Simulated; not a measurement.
# GaP (P6_3mc): band structure with HSE03

Aim: the band structure of GaP with HSE03.

Program: an electronic-structure code. These are calculated values, not measurements. Logs are shortened: lines on timing, memory, paths and dates and some standing lists are left out, and cuts for length are marked.

### 1 Starting point

The structure is hexagonal, space group P6_3mc (No. 186). The conventional cell has a = 3.842 Å, b = 3.842 Å, c = 6.333 Å, α = 90.00°, β = 90.00°, γ = 120.00°. Ga (site symmetry 3m) is surrounded by 4 P at 2.36 to 2.37 Å. Around P (site symmetry 3m) lie 4 Ga at 2.36 to 2.37 Å.

Measurements of this composition are mostly on another form, of space group No. 216.

### 2 Band structure, HSE03

Contents of input.yaml:

```yaml
crystal:
  lattice:
    - [3.8417188846, 0.0, 0.0]
    - [-1.9208594423, 3.3270261483, 0.0]
    - [0.0, 0.0, 6.33293273]
  atoms:
    - { symbol: Ga, position: [0.3333333333, 0.6666666667, 5.449e-05] }
    - { symbol: Ga, position: [0.6666666667, 0.3333333333, 0.50005449] }
    - { symbol: P, position: [0.3333333333, 0.6666666667, 0.37394551] }
    - { symbol: P, position: [0.6666666667, 0.3333333333, 0.87394551] }
hamiltonian:
  xc: { exchange: pbe, correlation: pbe, exx: { coeff: 0.25, omega: 0.3 } }
  pseudopotentials: { kind: paw }
kpoints:
  mp_grid: { grid: [5, 5, 3] }
  band_path:
    path:
      - [[0.0, 0.0, 0.0], [0.5, 0.0, 0.0], [0.3333333333, 0.3333333333, 0.0], [0.0, 0.0, 0.0], [0.0, 0.0, 0.5], [0.5, 0.0, 0.5], [0.3333333333, 0.3333333333, 0.5], [0.0, 0.0, 0.5]]
      - [[0.5, 0.0, 0.5], [0.5, 0.0, 0.0]]
      - [[0.3333333333, 0.3333333333, 0.0], [0.3333333333, 0.3333333333, 0.5]]
    npoints: 4
scf:
  occupations: { method: fermi_dirac, width: 0.05 }
  n_extra_bands: 10
output:
  forces: true
  stress: true
  eigenvalues: true
  fatbands: false
  write_density: true
  write_potential: true
  elf: true
  volumetric_format: npy
```

Potentials or basis: built-in PAW.

On the command line:

```console
dft run input.yaml --threads 2 --pin off --max-ram 5632MiB --backend cpu --events-out ev --progress --plain --runs-dir out
```

Log:

```text
Warning: output.stress: scf.convergence.dr2_threshold = 1e-7 eV (the SCF's general default) is looser than the 4e-10 eV advised for a printed stress (1e-10 eV for each atom of the cell: 4). What an SCF threshold leaves in a stress goes as its square root, and in the free energy as the threshold itself, and one threshold admits the most on a small cell: of the crystals measured, under no hybrid functional and no lock of the moments, on runs that ended without the residual-converged pass, on stresses that held no estimate of that error, the worst erred by over 100 MPa in a component at 1e-7 eV an atom and by under 5 at 1e-10. Set scf.convergence.dr2_threshold to 4e-10 eV or tighter. The threshold is an SCF's pass mark: one that does not reach it within its budget of iterations ends unconverged, or closes short of it on a stop that the run arms, and scf.convergence.dr2_threshold's page says what that costs each kind of run
Warning: output.stress: scf.exx.energy_threshold = 1e-6 eV is looser than the 4e-8 eV advised for a stress under a hybrid functional (1e-8 eV for each atom of the cell: 4). Every SCF of the exchange loop can meet its threshold on dr2 while the loop round them stops early: no threshold on dr2 bounds what that leaves in the stress. Set scf.exx.energy_threshold to 4e-8 eV or tighter. The threshold is the loop's pass mark: a loop that does not reach it within its budget of cycles ends unconverged, and scf.exx.energy_threshold's page has the law
Warning: RAYON_NUM_THREADS=2 ignored (pool sized by the plan → 2); use --threads N
scf.n_extra_bands = 10 over 18 filled bands (N_el = 36.0): the run solves 28 bands
Engine: dft, aarch64-unknown-linux-gnu
Pseudopotentials: kind: paw
Pseudopotential: Ga, paw, valence charge 13, recommended cutoff 420 eV (normal), Ga.paw
Pseudopotential: P, paw, valence charge 5, recommended cutoff 420 eV (normal), P.paw
Functional definition: unnamed
  parameter a_1 = 0.25
  parameter omega_1 = 0.3/angstrom
  exchange = pbe_x + (-a_1)*pbe_x_sr(omega_1) + a_1*exact_x_sr(omega_1)
  correlation = pbe_c
Crystal: 4 atoms, lattice volume = 80.944 Å³
Basis set: ecut = 420 eV, 1581 PW (Γ), exchange–correlation on 54×54×90 points (8 copies of the dense FFT grid, shifted against one another)
Bands: 28, of which v1, the nominal top of the filled ones, is band 18 counted from 1 (17 counted from 0)
Symmetry: 12 space group operations
Space group: P63mc (ITA 186), of the structure as read, at distance tolerance 4.3e-5 Å
k-points: 10 of 75 (time reversal used)
Non-local potential: Ga, projectors of the file, l = 0: 2, l = 1: 2, l = 2: 3, l = 3: 1
Non-local potential: P, projectors of the file, l = 0: 2, l = 1: 2, l = 2: 2
PAW form: soft (Blöchl's): semilocal exchange-correlation on the pseudo side does not see the compensation charge
PAW frozen core: Ga, regenerated for the run's functional, and the local potential with it (the file was generated under x = pbe(κ = 0.804, μ = 0.2195149727645171), c = pbe(β = 0.06672455060314922))
PAW frozen core: P, regenerated for the run's functional, and the local potential with it (the file was generated under x = pbe(κ = 0.804, μ = 0.2195149727645171), c = pbe(β = 0.06672455060314922))
PAW one-centre angular grid: Ga, 590 points (default); XC on 64 Gauss nodes
PAW one-centre angular grid: P, 110 points (default); XC on 64 Gauss nodes
Initial density: superposition of atomic densities (neutral atoms: chi_scale 0, normalization atom), corrected by the library's trained network
Initial wavefunctions: pseudopotential atomic-orbital guess
Functional: x = pbe(κ = 0.804, μ = 0.2195149727645171), c = pbe(β = 0.06672455060314922), warm-up for x = pbe(κ = 0.804, μ = 0.2195149727645171) + 0.25 (exact − pbe) at short range (hse, ω = 0.3 Å⁻¹), c = pbe(β = 0.06672455060314922)
SCF iter   1: F=—  HF=-9079.004698 eV  |F-HF|=—  |Δ(HF+E_count)|=         —  Δρ=1.27e-3  dr2=1.75e-3  ethr=1.77e-3  ⟨swp⟩=13.4  Hψ=1340  notcnv=1
preconditioner: auto → none  [insulator: Δε(μ)=1.354 eV  Ē_g=16.365 eV  σ=0.050 eV  W_gap=1.00  n_scr=22 (ndim 8)  ℏωp=24.8 eV  f_vac=0.022  D(μ)=0.00/eV (n_scr^D=0)]
iter 2 solved again at ethr=3.81e-7 eV; its pass at ethr=4.85e-6 eV (dr2=1.37e-4 eV) is discarded
SCF iter   2: F=-9079.004823 eV  HF=-9079.004832 eV  |F-HF|=8.56e-6  |Δ(HF+E_count)|=   1.34e-4  Δρ=4.46e-4  dr2=1.38e-4  ethr=3.81e-7  ⟨swp⟩=2.7  Hψ=1301  notcnv=0  defer=2
SCF 1 stopped early in 2 iterations: F = -9079.004823 eV  dr2 = 1.38e-4
Initial density: handed on by an earlier stage of this run
Initial wavefunctions: those handed on with the density
Functional: x = pbe(κ = 0.804, μ = 0.2195149727645171) + 0.25 (exact − pbe) at short range (hse, ω = 0.3 Å⁻¹), c = pbe(β = 0.06672455060314922)
Exchange kernel: α = 0.2500, screened, ω = 0.3000 Å⁻¹, Wigner–Seitz truncation, v(0) = 502.6332 eV·Å³, q-mesh 5×5×3, nearest image of the exchange supercell L = 19.00 Å, pair-density grid 18×18×30, without the augmentation charges, whose exchange is taken in its separable form by FFT convolution over the k-point mesh (sized by the pseudopotential files, 24×24×45 at the most), smooth part of the exact exchange by density-matrix convolution
Frozen-core exchange: fock
SCF iter   1: F=—  HF=-9081.081671 eV  |F-HF|=—  |Δ(HF+E_count)|=         —  Δρ=1.28e-2  dr2=5.40e-2  ethr=3.84e-6  ⟨swp⟩=7.1  Hψ=1366  notcnv=0
preconditioner: auto → none  [insulator: Δε(μ)=1.957 eV  Ē_g=18.895 eV  σ=0.050 eV  W_gap=1.00  n_scr=22 (ndim 8)  ℏωp=24.8 eV  f_vac=0.022  D(μ)=0.00/eV (n_scr^D=0)]
SCF iter   2: F=—  HF=-9081.054887 eV  |F-HF|=—  |Δ(HF+E_count)|=   2.68e-2  Δρ=2.48e-3  dr2=4.37e-3  ethr=3.84e-6  ⟨swp⟩=4.0  Hψ=904  notcnv=0
SCF iter   3: F=—  HF=-9081.064802 eV  |F-HF|=—  |Δ(HF+E_count)|=   9.91e-3  Δρ=3.04e-3  dr2=2.70e-3  ethr=3.84e-6  ⟨swp⟩=4.0  Hψ=835  notcnv=0
SCF iter   4: F=—  HF=-9081.064532 eV  |F-HF|=—  |Δ(HF+E_count)|=   2.70e-4  Δρ=1.13e-3  dr2=4.86e-4  ethr=3.84e-6  ⟨swp⟩=3.0  Hψ=541  notcnv=0
SCF iter   5: F=—  HF=-9081.064547 eV  |F-HF|=—  |Δ(HF+E_count)|=   1.58e-5  Δρ=9.85e-5  dr2=1.87e-5  ethr=9.29e-7  ⟨swp⟩=2.5  Hψ=468  notcnv=0
SCF iter   6: F=—  HF=-9081.064824 eV  |F-HF|=—  |Δ(HF+E_count)|=   2.76e-4  Δρ=1.63e-4  dr2=1.05e-5  ethr=1.85e-8  ⟨swp⟩=4.0  Hψ=899  notcnv=0
SCF iter   7: F=-9081.064811 eV  HF=-9081.064811 eV  |F-HF|=6.78e-10  |Δ(HF+E_count)|=   1.21e-5  Δρ=9.78e-6  dr2=8.61e-8  ethr=1.85e-8  ⟨swp⟩=4.0  Hψ=732  notcnv=0
SCF 2 converged in 7 iterations: F = -9081.064811 eV  dr2 = 8.61e-8
  Residual-converged pass: ⟨swp⟩=3.2  Hψ=584  notcnv=0  max |occ|·‖R‖ = 6.5e-6 eV (tolerance 6.7e-6 eV)  dr2=8.61e-8  dr2_onsite=1.31e-9  max |Δocc| = 7.1e-15
hybrid outer 1: dexx = +1.218e-2 eV, tail = 4.22e-5 eV
Exchange kernel: α = 0.2500, screened, ω = 0.3000 Å⁻¹, Wigner–Seitz truncation, v(0) = 502.6332 eV·Å³, q-mesh 5×5×3, nearest image of the exchange supercell L = 19.00 Å, pair-density grid 18×18×30, without the augmentation charges, whose exchange is taken in its separable form by FFT convolution over the k-point mesh (sized by the pseudopotential files, 24×24×45 at the most), smooth part of the exact exchange by density-matrix convolution
Frozen-core exchange: fock
SCF iter   1: F=—  HF=-9081.064491 eV  |F-HF|=—  |Δ(HF+E_count)|=         —  Δρ=5.30e-5  dr2=3.17e-6  ethr=5.85e-7  ⟨swp⟩=4.9  Hψ=676  notcnv=0
preconditioner: auto → none  [insulator: Δε(μ)=2.003 eV  Ē_g=18.703 eV  σ=0.050 eV  W_gap=1.00  n_scr=22 (ndim 8)  ℏωp=24.8 eV  f_vac=0.022  D(μ)=0.00/eV (n_scr^D=0)]
SCF iter   2: F=—  HF=-9081.064491 eV  |F-HF|=—  |Δ(HF+E_count)|=   6.49e-7  Δρ=1.66e-5  dr2=5.12e-7  ethr=8.00e-9  ⟨swp⟩=3.6  Hψ=603  notcnv=0
SCF iter   3: F=—  HF=-9081.064494 eV  |F-HF|=—  |Δ(HF+E_count)|=   3.33e-6  Δρ=8.66e-6  dr2=7.38e-8  ethr=3.52e-10  ⟨swp⟩=4.2  Hψ=715  notcnv=0
SCF iter   4: F=—  HF=-9081.064494 eV  |F-HF|=—  |Δ(HF+E_count)|=   2.20e-8  Δρ=1.08e-6  dr2=1.35e-8  ethr=1.84e-10  ⟨swp⟩=3.0  Hψ=542  notcnv=0
SCF iter   5: F=-9081.064494 eV  HF=-9081.064494 eV  |F-HF|=9.24e-10  |Δ(HF+E_count)|=   9.03e-8  Δρ=9.91e-7  dr2=1.25e-9  ethr=2.26e-12  ⟨swp⟩=4.3  Hψ=922  notcnv=0
SCF 3 converged in 5 iterations: F = -9081.064494 eV  dr2 = 1.25e-9
  Residual-converged pass: ⟨swp⟩=2.0  Hψ=444  notcnv=0  max |occ|·‖R‖ = 6.2e-7 eV (tolerance 6.3e-7 eV)  dr2=1.25e-9  dr2_onsite=1.57e-10  max |Δocc| = 1.5e-18
hybrid outer 2: dexx = +8.517e-7 eV, tail = 2.02e-8 eV, Δε = 2.41e-3 eV (about 5.39e-5 eV left of the loop's levels), ΔF = 7.12e-4 eV/Å (tail 2.13e-4)
NSCF: frozen V_eff on 39 k-points
hybrid SCF converged: 2 outer / 12 inner (+2 warm-up), last move |dexx| = 8.52e-7 eV, tail = 2.02e-8 eV
Stability not checked: this state was not tested for a lower state beside it, because the functional holds exact exchange (a hybrid, or Hartree-Fock), whose exchange loop this test does not read (fock_operator; see scf.lower_state_search)
Free energy (F): -9081.064491 eV
Frozen-core exchange: fock
Harris-Foulkes:  -9081.064491 eV  (|F-HF|=9.24e-10)
Internal energy: -9081.064491 eV  (E = F + TS)
E sigma→0 (E₀):  -9081.064491 eV
Fermi energy:    7.840662 eV
--- Per-component energies (eV) ---
  E_band       = -184.839573
  E_kinetic    = 370.906058
  E_local      = -4413.105350  (includes V_loc(G=0)·N_el)
  E_nonlocal   = 920.136841
  E_hartree    = 2047.760820
  E_xc         = -215.388104
  E_vxc        = -194.924058  (∫ρ·V_xc dr)
  E_exx        = -106.379352  (= α·E_x^exact, valence–valence)
  E_paw        = -5062.096276  (= ΣΔE_a)
  E_vpaw       = -750.614563  (= ΣTr[D̂ρ^β])
  E_aug_tail   = -0.000212  (compensation charges beyond the density's cutoff)
  E_ewald      = -2622.936358
  E_core_change = 0.037442  (= ΣΔE_core)
  E_smearing   = -0.000000  (= −TS)
  E_closure    = -0.000000  (closes the sum)
  Σ components = -9081.064491   (vs F -9081.064491, Δ=1.82e-12)
--- Forces (eV/Å), atoms counted from 1 ---
  atom   1  Ga     0.00000000    -0.00000000    -0.00049821
  atom   2  Ga     0.00000000     0.00000000    -0.00049821
  atom   3  P      0.00000000    -0.00000000     0.00049649
  atom   4  P      0.00000000     0.00000000     0.00049649
  max |Σ_I F_I| component: 3.45e-6 eV/Å
--- Stress (GPa, compression-positive) ---
        1.177447       0.000000       0.000000
        0.000000       1.177447       0.000000
        0.000000      -0.000000       0.850323
  P = ⅓ Tr σ = 1.0684 GPa (10.684 kbar)
--- Band table (eV; the first three rows and the last of 10) ---
  k-point 0: bands = ["-10.3226", "-10.2664", "-10.2611", "-10.2611", "-10.2473", "-10.2473", "-10.1746", "-10.1746", "-10.1571", "-10.1571", "-6.9271", "-4.7246", "-0.4029", "5.5200", "5.5200", "6.6724", "6.8655", "6.8655", "8.8691", "9.4943", "11.1750", "11.1750", "11.5962", "13.1599", "13.1599", "15.5108", "15.5108", "16.0535"]
  k-point 1: bands = ["-10.3084", "-10.2802", "-10.2582", "-10.2582", "-10.2513", "-10.2513", "-10.1697", "-10.1697", "-10.1610", "-10.1610", "-6.5501", "-5.5373", "1.1435", "4.2038", "5.7988", "5.7988", "6.4578", "6.4578", "9.2492", "10.2150", "11.5550", "11.5550", "12.4152", "12.4845", "12.4845", "15.4191", "16.5464", "16.5879"]
  k-point 2: bands = ["-10.3332", "-10.2841", "-10.2565", "-10.2515", "-10.2348", "-10.2347", "-10.1794", "-10.1727", "-10.1641", "-10.1539", "-6.4399", "-4.3330", "-0.1628", "3.2253", "4.3609", "4.8140", "6.0945", "6.3504", "9.6405", "10.5782", "11.8850", "11.9976", "12.0003", "13.6893", "14.1367", "14.6837", "15.2877", "15.5347"]
  k-point 9: bands = ["-10.3392", "-10.3308", "-10.2365", "-10.2305", "-10.2242", "-10.2205", "-10.1775", "-10.1710", "-10.1641", "-10.1577", "-4.2730", "-3.8909", "-0.3942", "0.0500", "2.6890", "3.6244", "4.1894", "4.9126", "9.9002", "10.8135", "11.5661", "11.8505", "12.8221", "14.6192", "15.8077", "16.3545", "17.3802", "17.5949"]
```

Run time: 4.7 min. Hardware: 2 threads of Arm Neoverse V2, shared host; peak memory 1.1 GiB.

Results:

```yaml
Free_energy: -9081.0645 eV
Pressure: 1.1 GPa
Band_gap_on_the_k_mesh: 2.00 eV, direct
Band_gap_along_the_path: 2.00 eV, direct
```

Stress tensor (GPa, compression positive):
```
1.18 0.00 0.00
0.00 1.18 0.00
0.00 0.00 0.85
```

Levels at the corners of the path, in eV from the valence-band top:
```csv
point,band 16,band 17,band 18,band 19,band 20,band 21
Γ,-0.19,0.00,0.00,2.00,2.63,4.31
M,-2.97,-2.62,-1.30,2.05,3.57,4.37
K,-3.34,-3.34,-3.09,2.69,5.90,5.90
Γ,-0.19,0.00,0.00,2.00,2.63,4.31
A,-0.76,-0.76,-0.76,2.83,2.83,5.11
L,-2.33,-2.27,-2.27,2.26,2.26,3.61
H,-4.25,-1.87,-1.87,3.11,3.11,5.43
A,-0.76,-0.76,-0.76,2.83,2.83,5.11
L,-2.33,-2.27,-2.27,2.26,2.26,3.61
M,-2.97,-2.62,-1.30,2.05,3.57,4.37
K,-3.34,-3.34,-3.09,2.69,5.90,5.90
H,-4.25,-1.87,-1.87,3.11,3.11,5.43
```

Caveat: the PAW data sets come from PBE, with cores solved anew for the run's functional, which leaves a small shift of forces and pressure; the thresholds are loose for stress.
